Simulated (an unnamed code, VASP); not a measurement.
## One calculation of CuO, two programs

```
Cu O
1.0
     2.39063   -1.74700    0.00000
     2.39063    1.74700    0.00000
    -0.87743    0.00000    5.15867
Cu O
2 2
Direct
  0.00320 0.49680 0.00000
  0.49680 0.00320 0.50000
  0.57140 0.40560 0.25370
  0.40560 0.57140 0.75370
```

Alike in both runs: task single point; functional RPBE; k mesh 10 × 10 × 5; occupations fermi-dirac, width 0.05 eV; no spin polarisation.

```csv
,VASP,unnamed code
version,VASP 6.6.1,unnamed code
potentials or method,"VASP PAW PBE potentials, release 64 (Cu, O)",unnamed-code PAW
plane-wave cutoff (eV),520,420
valence electrons in the cell,34,50
```

```csv
,VASP,unnamed code,unnamed code less VASP
gap on the k mesh at the Fermi level (eV),none,none,-
pressure (GPa),1.9,1.3,-0.54
largest component of the traceless stress (GPa),1.88,2.21,+0.332
rms of the force components (eV/Å),0.383,0.377,-0.0058
```

Atom by atom the forces differ by 0.020 eV/Å (rms over components). A gap of «none» marks a metal or a gap that the smearing closes. The functional is the same, so the differences come from potentials, cutoffs and numerics. The two sets of potentials don't hold the same shells in valence.

Caveats: the run has no spin polarisation; semilocal functionals often make such compounds metallic where correlation or magnetic order opens a gap, which also shifts bond lengths; the PAW data sets were made with another functional, which shifts forces and pressure a little (VASP); the pressure holds a Pulay correction of +0.6 GPa for the finite cutoff (unnamed code); the PAW data sets come from PBE, with cores solved anew for the run's functional, which leaves a small shift of forces and pressure (unnamed code).

How long it took:

|  | VASP | unnamed code |
| --- | --- | --- |
| wall time | not given | 8.7 s |
| run on | 1 core | 2 threads |
| processor | Intel Xeon 6975P-C (Granite Rapids) | Arm Neoverse V1 |
| launch command | `mpirun -np 1 vasp_std > vasp.out` | `dft run input.yaml --threads 2 --pin off --max-ram 5632MiB --backend cpu --events-out ev --progress --plain --runs-dir out` |

Each time is that of a single run on a host shared with other jobs, which can slow it. A time includes anything else that the run computed. The unnamed code was a development build. These times show the scale of the cost.
